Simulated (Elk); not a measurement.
Runs of Elk 11.2.3 (patched build) on TlCl. It takes space group Pm-3m (No. 221, cubic). Conventional cell: a = 3.834 Å, b = 3.834 Å, c = 3.834 Å, α = 90.00°, β = 90.00°, γ = 90.00°. Tl (site symmetry m-3m) is surrounded by 8 Cl at 3.32 Å. Cl (site symmetry m-3m) is surrounded by 8 Tl at 3.32 Å. 

```tsv
task	level	potentials or basis	band path	tasks	muffin-tin radii	gmaxvr	lmaxapw	rgkmax	gap on the mesh (eV)	V0 of scaled cells (Å³/atom)	B0 (GPa)
band structure	TB-mBJ	APW+lo	G-X-M-G-R-X	[0, 21]	Tl 2.8, Cl 2.2 bohr	14	9	8	(a)	-	-
equation of state	PBEsol	APW+lo converged	-	-	Cl 2.2, Tl 2.8 bohr	20	10	10	-	26.77	30
equation of state	PBEsol	APW+lo converged	-	-	Tl 2.8, Cl 2.2 bohr	20	10	10	-	26.77	30
single point	PBEsol	APW+lo converged	-	[0, 33, 43, 53]	Tl 2.8, Cl 2.2 bohr	20	10	10	2.42	-	-
```

Alike in all rows: no spin polarisation; cell as given; k mesh 7 × 7 × 7; smearing fermi-dirac 0.05 eV.

Question: Estimate the missing entries.

Answer: (a) 3.47.

Caveats: spin-orbit coupling is left out, which as a rule narrows the gap of such compounds by several tenths of an eV (some runs); this is a model potential without an energy functional, so only levels have meaning (some runs); the mesh misses the band edges, which the band path finds closer together (some runs); an odd mesh through Γ misses points on the zone boundary, where band edges often lie (some runs).

A k mesh can miss the band edges, and the runs leave out spin-orbit coupling on Tl.

Wall time of the runs with 2 atoms in the input: PBEsol single point (2 runs), 18 s to 1.8 min each on 4 threads of Intel Xeon 6975P-C (Granite Rapids); TB-mBJ band structure, 90 s on 4 threads of Intel Xeon Platinum 8259CL (Skylake/Cascade Lake); PBEsol equation of state, 2 min on 2 threads of AMD EPYC 9R45 (Zen 5). Launch command of the longest: `OMP_NUM_THREADS=2 elk`. This isn't a like-for-like benchmark. The hosts were shared with other jobs, which can slow a run.
